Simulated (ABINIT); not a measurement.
A calculation with ABINIT 10.8.3 (patched build) of BAsO4 (native input, structure from a POSCAR):

The input run.abi:

```
# Pseudopotentials
pp_dirpath "./"
pseudos "As.GGA_PBE-JTH.xml, O.GGA_PBE-JTH.xml, B.GGA_PBE-JTH.xml"

# Structure
structure "poscar:POSCAR"
natom 6

# Plane-wave basis
ecut 23.0
pawecutdg 45.0
pawovlp 30

# k points
kptopt 1
ngkpt 8 8 8
nshiftk 1
shiftk 0.0 0.0 0.0

# Exchange and correlation
ixc 11

# Bands and occupations
nband 26
occopt 3
tsmear 0.00183747

# SCF cycle
nstep 100
tolvrs 1.0e-9

# Output
iomode 3
prtwf 0
prtden 0
prteig 0
prtebands 0
enunit 1
```

The input POSCAR:

```
BAsO4
1.0
   -2.2290000000      2.2290000000      3.3980000000
    2.2290000000     -2.2290000000      3.3980000000
    2.2290000000      2.2290000000     -3.3980000000
As O B
1 4 1
Direct
    0.0000000000      0.0000000000      0.0000000000  As
    0.0200000000      0.6000000000      0.9000000000  O
    0.8800000000      0.9800000000      0.5800000000  O
    0.7000000000      0.1200000000      0.1000000000  O
    0.4000000000      0.3000000000      0.4200000000  O
    0.7500000000      0.2500000000      0.5000000000  B
```

Potentials or basis: JTH PAW PBE v2.0.

Run with:

```sh
$ abinit run.abi > log 2>&1
```

Question: Write the same calculation in another form: ASE script, Cartesian positions.

Answer: As run:

Contents of run.py:

```python
import json, os
import numpy as np
from ase.units import GPa
from ase.calculators.abinit import Abinit, AbinitProfile
from ase.io import read

atoms = read('BAsO4.xyz')

profile = AbinitProfile(command='abinit', pp_paths=[os.path.abspath('pseudos')])
params = dict(
    pps='pawxml', xc='PBE',
    ecut=625.8619,
    pawecutdg=1224.5124,
    pawovlp=30,
    kptopt=1,
    ngkpt=[8, 8, 8],
    nshiftk=1,
    shiftk=[0.0, 0.0, 0.0],
    ixc=11,
    nband=26,
    occopt=3,
    tsmear=0.05,
    nstep=100,
    tolvrs=1e-09,
    prtwf=0,
    prtden=0,
)

atoms.calc = Abinit(profile=profile, directory='run', **params)
energy = atoms.get_potential_energy()
forces = atoms.get_forces()
stress = atoms.get_stress()
print(f'energy {energy:.6f} eV')
print('forces (eV/A)')
print(np.round(forces, 5))
print('stress (GPa, Voigt, tension positive)', np.round(stress / GPa, 4))
json.dump(dict(energy=energy, forces=forces.tolist(), stress=stress.tolist(), cell=atoms.cell.tolist(), frac=atoms.get_scaled_positions(wrap=False).tolist()), open('results.json', 'w'))
```

BAsO4.xyz

```xyz
6
Lattice="-2.2290000000 2.2290000000 3.3980000000 2.2290000000 -2.2290000000 3.3980000000 2.2290000000 2.2290000000 -3.3980000000" Properties=species:S:1:pos:R:3 pbc="T T T"
As     0.0000000000      0.0000000000      0.0000000000
O      3.2989200000      0.7132800000     -0.9514400000
O      1.5157200000      1.0699200000      4.3494400000
O     -1.0699200000      1.5157200000      2.4465600000
O      0.7132800000      1.1590800000      0.9514400000
B      0.0000000000      2.2290000000      1.6990000000
```

Potentials or basis: JTH PAW PBE v2.0.

Run with:

```bash
$ python run.py
```

Both were run:

|  | native input, structure from a POSCAR | ASE script, Cartesian positions |
| --- | --- | --- |
| Pressure | 9.7 GPa | 9.7 GPa |
| Largest force | 1.898 eV/Å | 1.898 eV/Å |
| Band gap on the k mesh | 5.17 eV, indirect (least direct gap 5.60 eV) | 5.17 eV, indirect (least direct gap 5.60 eV) |

Keys that steer only the numerical path or the files written may differ.

Caveat: forces of over 1 eV/Å show positions far from the minimum, so gaps and moduli don't describe the material at rest; the atomic spheres overlap.

Two timed runs behind this (PBE single point; inputs of 6 atoms) took 5 min of wall time each, on one thread of Arm Neoverse V2. The hosts were shared with other jobs.
